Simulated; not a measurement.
**InTe under changes of volume**

One of the cells (29.259 Å³/atom); the others are scaled copies at fixed shape and fractional positions:

```
Te In
1.0
     3.88236    0.00000    0.00000
     0.00000    3.88236    0.00000
     0.00000    0.00000    3.88236
Te In
1 1
Direct
  0.50000 0.50000 0.50000
  0.00000 0.00000 0.00000
```

The cell comes from a database or a generator and needn't be the stable form of this composition.

```yaml
Program: an electronic-structure code
Functional: PBE
Potentials_or_basis: built-in PAW
Cutoff: "420 eV (not typed: the program's choice for these potentials)"
k_mesh: 7 × 7 × 7
Occupations: fermi-dirac, width 0.05 eV
Spin: no spin polarisation
```

```csv
volume (Å³/atom),energy over the lowest point (meV/atom),pressure (GPa)
27.503,13.77,2.4
28.088,6.47,1.7
28.674,?,?
29.259,0.00,0.1
29.844,1.14,-0.6
30.429,4.82,-1.3
31.014,10.71,-1.8
```

Problem. What does the run at 28.674 Å³/atom give?

Solution. Energy over the lowest point 1.74 meV/atom; pressure 0.9 GPa.

Worked out: A Birch-Murnaghan fit of order 3 (a polynomial in V^(-2/3)) to the other rows has its minimum at 29.33 Å³/atom with B0 = V·E''(V) = 37 GPa (rough, since the energies scatter). It gives 1.84 meV/atom at 28.674 Å³/atom, against the run's 1.74, and -dE/dV = 0.8 GPa, against 0.9.

Energies are extrapolated to zero smearing.

Run times: 7 timed runs behind this (PBE single point; inputs of 2 atoms) took 1.4 to 2.1 s of wall time each (median 1.7 s), on 2 threads of AMD EPYC (Zen 3). Launch command: `dft run input.yaml --threads 2 --pin off --max-ram 5120MiB --backend cpu --events-out ev --progress --plain --runs-dir out`. The hosts were shared, and the program was a development build.
